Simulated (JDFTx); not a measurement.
HgS in JDFTx: convergence with smearing width

Input of the first run (smearing width 0.3 eV); the others differ in this setting and in those tied to it:

Contents of HgS.in:

```
lattice \
    0.0000000000     5.5290551817     5.5290551817 \
    5.5290551817     0.0000000000     5.5290551817 \
    5.5290551817     5.5290551817     0.0000000000
coords-type Cartesian
ion Hg     0.0000000000     0.0000000000     0.0000000000 1
ion S      8.2935827726     8.2935827726     8.2935827726 1

ion-species pseudo/Hg.upf
ion-species pseudo/S.upf
elec-cutoff 40 320
elec-ex-corr gga-x-b88 gga-c-lyp
kpoint-folding 8 8 8
elec-smearing Fermi 0.011024797
elec-n-bands 19
electronic-SCF nIterations 100 energyDiffThreshold 1e-09
electronic-minimize nIterations 30 energyDiffThreshold 1e-7
forces-output-coords Cartesian

dump-name run.$VAR
dump End Ecomponents EigStats BandEigs Kpoints Forces Stress
```

Potentials or basis: SG15-PBE-1.2.

Run with:

```bash
$ jdftx -c 1 -i HgS.in -o HgS.out
```

Measurements of this composition are mostly on another form, of space group No. 152.

Hardware: 1 thread of Intel(R) Xeon(R) Platinum 8488C (Sapphire Rapids), with other jobs on the host.

| smearing width | energy less the tightest run, at zero smearing (meV/atom) | pressure (GPa) | SCF cycles | CPU time (s) | peak memory (GiB) |
| --- | --- | --- | --- | --- | --- |
| 0.3 eV | 5.45 | 8.39 | 69 | 360 | 0.15 |
| 0.2 eV | 0.91 | 8.28 | 33 | 170 | 0.16 |
| 0.15 eV | not converged | - | - | - | - |
| 0.1 eV | -0.13 | 8.25 | 82 | 430 | 0.16 |
| 0.05 eV | -0.05 | 8.25 | 36 | 180 | 0.16 |
| 0.025 eV | -0.03 | 8.25 | 56 | 290 | 0.16 |
| 0.01 eV | 0.00 | 8.24 | 91 | 480 | 0.16 |

Against the tightest run, the energy stays within 1 meV/atom from 0.2 eV on; the pressure stays within 0.1 GPa from 0.2 eV on. Narrower smearing needs a denser k mesh, so at a fixed mesh the narrowest width isn't the most accurate. The tightest run that finished is the yardstick and may itself not be fully converged.

Caveat, for the tightest run too: the potentials were made for another functional, which shifts forces and pressure. The run has no spin-orbit coupling, so splittings on Hg are missing.
